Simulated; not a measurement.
# Sb: the effect of functional

Crystal: Sb.

```
CELL_PARAMETERS angstrom
0.00000 2.40245 2.40245
2.40245 0.00000 2.40245
2.40245 2.40245 0.00000
ATOMIC_POSITIONS crystal
Sb 0.00000 0.00000 0.00000
```

This isn't the form of Sb at room conditions, which is rhombohedral.

The cell isn't the ideal one: volume scaled by 1.04.

Alike in all runs:

```yaml
Program: an electronic-structure code
Task: single point
Potentials_or_basis: all-electron LAPW, scalar-relativistic
Basis_error_allowed: 0.001 eV/atom
k_mesh: 10 × 10 × 10
Occupations: fermi-dirac, width 0.05 eV
Spin: no spin polarisation
```

Question: One run gave: pressure -3.4 GPa. Which functional did it use?
A. r2SCAN
B. LDA
C. PBEsol

Answer: C.

```tsv
functional	cutoff	pressure (GPa)
LDA	151 eV (chosen from the basis error)	-4.4
PBEsol	150 eV (chosen from the basis error)	-3.4
r2SCAN	150 eV (chosen from the basis error)	-1.2
```

Runs at the PBE level aren't shown here.

Wall time of the runs: LDA single point, 2.9 s; PBEsol single point, 3 s; r2SCAN single point, 4.8 s. They ran on one thread of Arm Neoverse V1. The times give a sense of scale, and aren't a controlled comparison. The hosts were shared, so the times are rough. The program was a development build.
